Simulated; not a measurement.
CrCuSe2: the effect of functional

Crystal: CrCuSe2.

```
CELL_PARAMETERS angstrom
1.83800 1.06117 6.45667
-1.83800 1.06117 6.45667
0.00000 -2.12234 6.45667
ATOMIC_POSITIONS crystal
Se 0.26100 0.26100 0.26100
Se 0.73900 0.73900 0.73900
Cu 0.85600 0.85600 0.85600
Cr 0.00000 0.00000 0.00000
```

Alike in all runs:

```yaml
Program: an electronic-structure code
Task: band structure
Potentials_or_basis: all-electron LAPW, scalar-relativistic
Cutoff: 351 eV (chosen from the basis error)
Basis_error_allowed: 0.002 eV/atom
k_mesh: 9 × 9 × 9
Occupations: fermi-dirac, width 0.05 eV
Spin: collinear spin, ferromagnetic start
Starting_moments: "[0.0, 0.0, 0.6, 3.0] μB"
```

```tsv
functional	gap on the mesh (eV)	pressure (GPa)	moment (μB)	largest force (eV/Å)
LDA	?	?	?	?
PBEsol	0.11	-2.7	3.00	0.81
r2SCAN	0.29	0.9	3.00	0.94
```

What does the run with functional LDA give?

gap on the mesh 0.06 eV; pressure -5.9 GPa; moment 2.99 μB; largest force 0.82 eV/Å.

Caveats: only a ferromagnetic start was run, and an antiferromagnetic order may lie lower in energy.

A k mesh can miss the band edges.

Runs at the PBE level aren't shown here.

Wall-clock times with 4 atoms in the input: LDA band structure, 3.4 min; PBEsol band structure, 3.6 min; r2SCAN band structure, 4.3 min. They ran on 4 threads of Intel Xeon at 2.5 GHz (Skylake/Cascade Lake). Each time covers all that its run computed. The hosts were shared, so the times are rough. The program was a development build.
